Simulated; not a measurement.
This script for a breakdown of dispersion, smearing and cutoff terms of YI3, space group R-3 with the Python package of the program (0.2.0) holds a mistake.

`terms_yi3.py`
```python
import dft

system = (
    dft.Lattice.of((3.7432, 2.161138, 6.96), (-3.7432, 2.161138, 6.96), (0.0, -4.322275, 6.96))
    .atom("Y", (0.16627, 0.16627, 0.16627))
    .atom("Y", (0.83373, 0.83373, 0.83373))
    .atom("I", (0.07123, 0.76059, 0.41754))
    .atom("I", (0.41754, 0.07123, 0.76059))
    .atom("I", (0.76059, 0.41754, 0.07123))
    .atom("I", (0.92877, 0.23941, 0.58246))
    .atom("I", (0.58246, 0.92877, 0.23941))
    .atom("I", (0.23941, 0.58246, 0.92877))
)

calculation = system.calculation()
calculation = calculation.kpoints(4, 4, 4, spacing=0.3)
calculation = calculation.occupations("fixed")
with_term = calculation.functional("pbesol", dispersion="d3bjatm").basis(380).cutoff_correction(630).run(threads=1).report
without = calculation.functional("pbesol").basis(380).run(threads=1).report
finer = calculation.functional("pbesol").basis(630).run(threads=1).report
removed = dft.free_energy_without(with_term, dft.EnergyTerm.DISPERSION)
print(f"dispersion term            {with_term['components']['e_disp']:.5f} eV")
print(f"F less dispersion          {removed:.5f} eV, run without it {without['free_energy_ev']:.5f} eV")
print(f"F less smearing term       {dft.free_energy_without(without, dft.EnergyTerm.SMEARING):.5f} eV")
print(f"estimated gain to 630 eV   {with_term['cutoff_correction']['energy_ev']:.5f} eV, found {finer['free_energy_ev'] - without['free_energy_ev']:.5f} eV")
```

Output of `python terms_yi3.py`:
```text
Traceback (most recent call last):
  File "terms_yi3.py", line 16, in <module>
    calculation = calculation.kpoints(4, 4, 4, spacing=0.3)
  ...
dft.errors.InputError: .kpoints(mesh=…, spacing=…): a call gives one of these, and each replaces what the others stated  [kpoints.mp_grid]
```
(Library frames cut from the traceback.)

Why does it end like this?

The fault: mesh divisions and a spacing exclude each other. Mended:

```diff
--- before
+++ after
@@ -14,5 +14,3 @@
 
-calculation = system.calculation()
-calculation = calculation.kpoints(4, 4, 4, spacing=0.3)
-calculation = calculation.occupations("fixed")
+calculation = system.calculation().kpoints(4).occupations("fixed")
 with_term = calculation.functional("pbesol", dispersion="d3bjatm").basis(380).cutoff_correction(630).run(threads=1).report
```

After the fix:

```console
$ python terms_yi3.py
DeckWarning: basis.ecutwfc = 380 eV is below the records' recommended 420 eV, and the density's cutoff is lower with it unless basis.ecutrho_ratio is high enough to keep the records' density cutoff: compare with a run at a higher cutoff
dispersion term            -2.21113 eV
F less dispersion          -52195.18711 eV, run without it -52195.18711 eV
F less smearing term       -52195.18711 eV
estimated gain to 630 eV   -0.01114 eV, found -0.01099 eV
```
(Warnings from the package without file and line.)

Reading the output:
- Absolute energies stand on the zero of these potentials, so only differences at equal settings mean something. A total without «per atom» is that of the whole cell that was run.
- The cutoff lies under the one recommended for these potentials in some of the runs.
- Spin is left out of this run.
- The starting cell is as deposited in a crystallographic database; the results hold for this polymorph, which needn't be the stable one.
- Timing: 52 s on 1 thread of Arm Neoverse V2 (shared host), peak memory 1 GiB.
